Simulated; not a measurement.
**Find the missing element**

Cell vectors (Å):

```
0.0000 3.1880 3.1880
3.1880 0.0000 3.1880
3.1880 3.1880 0.0000
```

| atom | a | b | c |
| --- | --- | --- | --- |
| X | 0.0000 | 0.0000 | 0.0000 |
| H | 0.5000 | 0.5000 | 0.5000 |

Theory: r²SCAN, all-electron LAPW, scalar-relativistic. k mesh 8×8×8, strains of ±0.005, fixed occupations.

Elastic constants of a crystal by Kohn-Sham DFT: slopes of the stress over finite engineering strains of the given cell, Voigt indices, Cartesian axes as in the cell vectors.

```tsv
index	elastic (GPa)
11	24.7
12	2.2
44	4.6
```

All X atoms are one element. Which one was computed?

Cs; the crystal is CsH (Fm-3m).

Cost: the r2SCAN elastic-constant run behind this took 31 s (wall time) on one thread of Intel Xeon Platinum 8488C (Sapphire Rapids). Shared host; development build.
